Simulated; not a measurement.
# Zn$_{3}$P$_{2}$: computed properties

The calculation used DFT PBE, scalar-relativistic, plane waves, PAW.

Plane waves to 420 eV, a k mesh through Γ of 6×6×6 on the computed 10-atom cell and Gaussian smearing (0.10 eV); no spin polarisation.

The structure is relaxed at this level of theory with its symmetry kept. Whether it is the stable form of this composition wasn't checked.

```cif
data_structure
_symmetry_space_group_name_H-M 'Pn-3m:1'
_symmetry_Int_Tables_number 224
_cell_length_a 5.7094
_cell_length_b 5.7094
_cell_length_c 5.7094
_cell_angle_alpha 90.000
_cell_angle_beta 90.000
_cell_angle_gamma 90.000
_cell_volume 186.11
loop_
_atom_site_label
_atom_site_type_symbol
_atom_site_symmetry_multiplicity
_atom_site_Wyckoff_symbol
_atom_site_fract_x
_atom_site_fract_y
_atom_site_fract_z
_atom_site_occupancy
Zn1 Zn 6 d 0.00000 0.50000 0.50000 1
P1 P 4 b 0.25000 0.25000 0.25000 1
```

Task: Formation energy from the elements' standard states (uncorrected)?

Result: -0.021 eV/atom.

Task: Density of states at the Fermi level?

Result: 0.30 states/eV per cell (so small that it hangs on the mesh: a semimetal, or crossings between mesh points).

Task: Löwdin character within 0.5 eV of the Fermi level?

Result: P 3p 71 %, Zn 4s 17 %, unprojected 6 %.

Task: Bader charges (e)?

Result: Zn (6 in the cell) 0.61, P (4 in the cell) -0.92.

Cost: 3 timed runs behind this (inputs of 2 to 10 atoms) needed 5.6 to 95 s of wall time each, on 1 to 2 threads of Arm Neoverse V1 (where recorded). For example: PBE single point, 95 s on 2 threads. Launch command of the longest: `dft run input.yaml --threads 2 --pin off --max-ram 5120MiB --backend cpu --events-out ev --progress --plain --runs-dir out`. Some hosts were shared, so the times are rough. The program was a development build.
